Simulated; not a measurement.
ScPt$_{3}$ under pressure: fit and missing row

ScPt$_{3}$, Pm-3m, a = 3.977 Å. The structure is a COD entry; whether it is the stable form wasn't checked. The program: r2SCAN, PAW, 500 eV, Γ-centred 10×10×10 mesh on 4 atoms, Gaussian smearing 0.10 eV; no spin polarisation. Cell and atoms are relaxed at each pressure, and no other structure is tried, so the rows at high pressure may lie past a change of phase.

| V (Å³/atom) | P (GPa) |
| --- | --- |
| ? | 39.98 |
| 14.587 | 20.00 |
| 15.095 | 10.00 |
| 15.392 | 5.00 |
| 15.589 | 2.00 |
| 15.728 | 0.01 |
| 15.877 | -2.00 |

Take V0 = 15.728 Å³/atom, count pressures from its P0 = 0.01 GPa, fit the third-order Birch–Murnaghan form to the other rows, and predict the missing volume.

With the Eulerian strain f = ½[(V0/V)^(2/3) − 1] and y = (P − P0)/[3f(1 + 2f)^(5/2)], the form is the line y = B0 + 1.5 B0 (B0′ − 4) f. Rows (f, y): 0.02574, 228.3; 0.01388, 224.0; 0.00725, 221.3; 0.00297, 220.1; -0.00313, 217.4. Means f = 0.009342, y = 222.22; Σ(Δf)² = 0.0004900, ΣΔfΔy = 0.1833; the slope is their ratio. y = 218.7 + 374.1 f GPa, so B0 = 218.7 GPa and B0′ = 4 + 2 × (374.1)/(3 × 218.7) = 5.14. P = 39.98 GPa is met at f = 0.04547 (y = 235.71), so V = V0 (1 + 2f)^(−3/2) = 13.803 Å³/atom. The run gave 13.794 Å³/atom, so the fit is 0.009 Å³/atom too high, a small miss on the scale of the series. The form still works here, 91 % of the fitted range beyond its end.

The mesh isn't the same in all rows (10×10×10, 12×12×12). Spin–orbit coupling is left out, which can shift energies with elements as heavy as these.

Run times: 7 of the runs behind this (inputs of 4 atoms) needed 61 to 92 s of wall time each (median 80 s), on one thread of Arm Neoverse V1 or Intel Xeon Platinum 8259CL (Skylake/Cascade Lake). For example: r2SCAN cell relaxation, 92 s. Launch command: `dft run input.yaml --threads 1 --pin off --max-ram 2560MiB --backend cpu --events-out ev --progress --plain --runs-dir out`. The hosts were shared with other jobs. The program was a development build.
